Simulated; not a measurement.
**YF3: computed properties**

Level of theory: DFT PBE, scalar-relativistic, plane waves, PAW.

Settings: cutoff 420 eV, Γ-centred mesh 4×4×6 on the computed 16-atom cell, Gaussian smearing of 0.02 eV; no spin polarisation.

The structure is relaxed at this level of theory with its symmetry kept. Whether it is the stable form of this composition wasn't checked.

Space group Pnma (No. 62). a = 6.189 Å, b = 6.926 Å, c = 4.828 Å, α = 90.00°, β = 90.00°, γ = 90.00°
```tsv
atom	site	symmetry	x	y	z
Y	4c	.m.	0.3641	0.2500	0.0370
F	4c	.m.	0.5376	0.2500	0.6357
F	8d	1	0.1599	0.0643	0.3460
```

(1) Formation energy from the elements' standard states (uncorrected)?

(2) Kohn–Sham band gap?

(3) Löwdin character of the top 1 eV of the valence band?

(4) Löwdin character of the lowest 1 eV of the conduction band?

## Answers

(1) -4.114 eV/atom.

(2) 7.62 eV.

(3) F 2p 98 %.

(4) Y 4d 86 %.

Cost: 1 run of about 4.6 core-minutes, on Arm Neoverse V1 (shared hosts).